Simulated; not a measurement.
**Calculated ¹⁷O NMR of the central transition for TiP2O7**

Cell: a computed structure from the Materials Project (it need not be an observed phase), atoms as given.

```cif
data_TiP2O7
_symmetry_space_group_name_H-M 'P2_1'
_symmetry_Int_Tables_number 4
_cell_length_a 4.8463
_cell_length_b 7.9965
_cell_length_c 6.9876
_cell_angle_alpha 90.000
_cell_angle_beta 106.005
_cell_angle_gamma 90.000
loop_
_atom_site_label
_atom_site_type_symbol
_atom_site_symmetry_multiplicity
_atom_site_Wyckoff_symbol
_atom_site_fract_x
_atom_site_fract_y
_atom_site_fract_z
Ti Ti 2 a 0.7863 0.5487 0.2702
P3 P 2 a 0.6096 0.8653 0.4946
P4 P 2 a 0.7622 0.2875 0.8896
O7 O 2 a 0.9746 0.7329 0.1693
O8 O 2 a 0.8422 0.3936 0.0754
O9 O 2 a 0.8486 0.9925 0.5452
O10 O 2 a 0.7196 0.6899 0.4803
O11 O 2 a 0.5799 0.3731 0.3659
O12 O 2 a 0.4300 0.6404 0.0973
O13 O 2 a 0.4174 0.9121 0.2770
```

One atom of each set is listed.

Level of theory: DFT, r2SCAN, plane waves and PAW, scalar-relativistic, 500 eV cutoff, Γ-centred 5×3×4 k-points, Fermi–Dirac smearing 0.02 eV.

¹⁷O has I = 5/2 and Q = -25.58 mb (Pyykkö 2018); at 23.5 T its Larmor frequency is ν₀ = 135.7 MHz. Only the quadrupole interaction is simulated: positions count from each site's isotropic chemical shift, and J coupling is left out, as are shift anisotropy and dipolar coupling, which fast spinning averages.

(1) Simulate the second-order pattern (fast magic-angle spinning, Gaussian broadening 0.1 kHz) of site O11 (1 P at 1.51 Å, 1 Ti at 1.95 Å, angle 135°).

Results:

(1) The calculation gives C_Q = -5.58 MHz and η = 0.08, so ν_Q = 0.838 MHz and the centre of gravity lies at -10.2 ppm (-1.38 kHz).

(offset (kHz), height): (-3.577, 0), (-3.432, 4), (-3.287, 6), (-3.143, 6), (-2.998, 6), (-2.853, 6), (-2.708, 7), (-2.563, 7), (-2.419, 7), (-2.274, 21), (-2.129, 79), (-1.984, 67), (-1.839, 50), (-1.695, 45), (-1.550, 43), (-1.405, 42), (-1.260, 43), (-1.115, 45), (-0.970, 49), (-0.826, 57), (-0.681, 81), (-0.536, 100), (-0.391, 28), (-0.246, 0)

At O11 V_zz points along the shorter of its two bonds, to P (within 10°).

The largest force is 0.3 eV/Å, so the atoms aren't at the calculated equilibrium and relaxing them would move these values.

The run behind this (20 atoms in its input) needed 3.1 min of wall time on one thread of Arm Neoverse V1. Command: `dft run input.yaml --threads 1 --pin off --max-ram 2560MiB --backend cpu --events-out ev --progress --plain --runs-dir out`. The host was shared with other jobs. The program was a development build.
